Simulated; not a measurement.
Crystal: MgTe.

```
Te Mg
1.0
     4.52000    0.00000    0.00000
    -2.26000    3.91443    0.00000
     0.00000    0.00000    7.33000
Te Mg
2 2
Direct
  0.66667 0.33333 0.88500
  0.33333 0.66667 0.38500
  0.66667 0.33333 0.50000
  0.33333 0.66667 0.00000
```

- Program: an electronic-structure code
- Task: relaxation of cell and atoms
- Functional: PBEsol
- Dispersion: D4
- Potentials or basis: built-in PAW
- Cutoff: 420 eV (not typed: the program's choice for these potentials)
- k mesh: 7 × 7 × 4
- Occupations: fermi-dirac, width 0.05 eV
- Spin: no spin polarisation

At the start: volume 32.42 Å³/atom.

Q: Where does the relaxation end?

A: It ends after 5 steps and the volume is 32.72 Å³/atom (+0.9 %); space group P6_3mc (No. 186, to 0.05 Å).

Step by step:
```
step  energy change (eV)  largest force (eV/Å)  volume (Å³)
   1              0.0000                0.2250       129.69
   2             -0.0091                0.1495       131.11
   3             -0.0144                0.0086       130.75
   4             -0.0144                0.0000       130.88
   5             -0.0145                0.0000       130.88
```

Final structure:
```
Te Mg
1.0
     4.53043    0.00000    0.00000
    -2.26522    3.92347    0.00000
     0.00000    0.00000    7.36331
Te Mg
2 2
Direct
  0.66667 0.33333 0.88088
  0.33333 0.66667 0.38088
  0.66667 0.33333 0.50412
  0.33333 0.66667 0.00412
```

Caveat: the plane-wave basis is chosen anew once the cell has moved, so the energies of steps on either side of that aren't comparable; the PAW data sets come from PBE, with cores solved anew for the run's functional, which leaves a small shift of forces and pressure.

Time and hardware: a run of the PBEsol+D4 cell relaxation behind this (4 atoms in its input) took 25 s of wall time on one thread of Intel Xeon at 2.3 GHz, with a peak memory of 0.42 GiB. Launch command: `dft run input.yaml --threads 1 --pin off --max-ram 3584MiB --backend cpu --events-out ev --progress --plain --runs-dir out`. The host was shared, and the program was a development build.
